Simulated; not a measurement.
## ZnCu2SiS4 — field gradients at the nuclei

The cell is a computed structure from the Materials Project (it need not be an observed phase), taken as it stands.

Space group Pmn2_1 (No. 31); a = 7.2850, b = 6.3964, c = 6.1002 Å.

| site | Wyckoff | site symmetry | x | y | z |
| --- | --- | --- | --- | --- | --- |
| Zn | 2a | m.. | 0.5000 | 0.6503 | 0.3437 |
| Si | 2a | m.. | 0.0000 | 0.6705 | 0.3451 |
| Cu | 4b | 1 | 0.2472 | 0.1720 | 0.3337 |
| S9 | 2a | m.. | 0.0000 | 0.3558 | 0.4613 |
| S10 | 4b | 1 | 0.2376 | 0.8341 | 0.4631 |
| S12 | 2a | m.. | 0.5000 | 0.3191 | 0.4942 |

One atom of each set is listed.

Level of theory: DFT, PBE, plane waves and PAW, scalar-relativistic, 420 eV cutoff, Γ-centred 4×5×5 k-points, Fermi–Dirac smearing 0.02 eV.

Conventions: |V_zz| ≥ |V_yy| ≥ |V_xx|, η = (V_xx − V_yy)/V_zz, C_Q = eQV_zz/h.

⁶⁷Zn: I = 5/2, Q = 122.0 mb; ⁶³Cu: I = 3/2, Q = -220.0 mb; ³³S: I = 3/2, Q = -69.40 mb. Quadrupole moments are those of Pyykkö's year-2017 table.

(1) Give the quadrupolar parameters of the distinct sites.

Results:

(1) 

```json
{"site": "Zn", "atoms": "2", "first shell": "4 S at 2.31–2.36 Å", "V_zz (10²¹ V/m²)": "1.47", "η": "0.61", "C_Q (MHz)": "4.34"}
{"site": "Si", "atoms": "2", "first shell": "4 S at 2.13–2.15 Å", "V_zz (10²¹ V/m²)": "0.33", "η": "0.13", "C_Q (MHz)": "–"}
{"site": "Cu", "atoms": "4", "first shell": "4 S at 2.26–2.30 Å", "V_zz (10²¹ V/m²)": "-1.62", "η": "0.84", "C_Q (MHz)": "8.61"}
{"site": "S9", "atoms": "2", "first shell": "1 Si at 2.13 Å, 2 Cu at 2.29 Å, 1 Zn at 2.33 Å", "V_zz (10²¹ V/m²)": "8.95", "η": "0.71", "C_Q (MHz)": "-15.0"}
{"site": "S10", "atoms": "4", "first shell": "1 Si at 2.15 Å, 2 Cu at 2.26–2.30 Å, 1 Zn at 2.36 Å", "V_zz (10²¹ V/m²)": "8.53", "η": "0.37", "C_Q (MHz)": "-14.3"}
{"site": "S12", "atoms": "2", "first shell": "1 Si at 2.14 Å, 2 Cu at 2.29 Å, 1 Zn at 2.31 Å", "V_zz (10²¹ V/m²)": "10.21", "η": "0.43", "C_Q (MHz)": "-17.1"}
```

At S9, S10 and S12 V_zz points along its shortest bond, to Si (within 7°) in each case.

Si has no stable isotope with a ground-state quadrupole moment in the table, so no C_Q is given.

Hardware: 1 thread of Intel Xeon 6975P-C (Granite Rapids) (x86_64; 48 cores open to the job, memory cap 2.5 GiB, no GPU), a shared host with a load of 0.6 a core. Wall time 66 s, CPU time 66 s, peak memory 0.9 GiB.
